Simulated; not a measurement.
# NbRu across functionals

```
Nb Ru
1.0
     3.00000    0.00000    0.00000
     0.00000    3.00000    0.00000
     0.00000    0.00000    3.38000
Nb Ru
1 1
Direct
  0.00000 0.00000 0.00000
  0.50000 0.50000 0.50000
```

Atom numbers follow the list: Nb1, Ru2.

The geometry is COD entry 1538200, unchecked; take it as a test cell.

Spin polarisation is left out, and whether a magnetic state lies lower isn't shown here.

One fixed cell is solved with several functionals by PAW (frozen-core files), scalar-relativistically. A positive pressure means that the functional wants a larger cell.

The PAW files were made with PBE; their cores are remade for each functional.

Settings: a Γ-centred 11×11×10 k mesh, Fermi–Dirac smearing of 0.05 eV, cutoff 420 eV, no spin polarisation.

Cutoffs: PBE 420 eV, LDA 420 eV, PBEsol 420 eV, r²SCAN 500 eV.

(1) One of the runs gave P (GPa) = 9.84, lowest level at Γ above −25 eV, from the valence-band top or, without a gap, the Fermi level (eV) = -7.93. Which setting was it?
A. PBE
B. PBEsol
C. r²SCAN
D. LDA

Answers

(1) C. The full set:
| setting | P (GPa) | lowest level at Γ above −25 eV, from the valence-band top or, without a gap, the Fermi level (eV) |
| --- | --- | --- |
| PBE | 12.96 | -7.50 |
| LDA | -0.44 | -7.52 |
| PBEsol | 4.61 | -7.54 |
| r²SCAN | 9.84 | -7.93 |

Timing: 4 timed runs behind this (inputs of 2 atoms) needed 5.9 to 13 s of wall time each, on one thread (processor not recorded). Launch command of the longest: `dft run input.yaml --threads 1 --pin off --max-ram 2048MiB --backend cpu --events-out ev --progress --plain --runs-dir out`. The program was a development build.
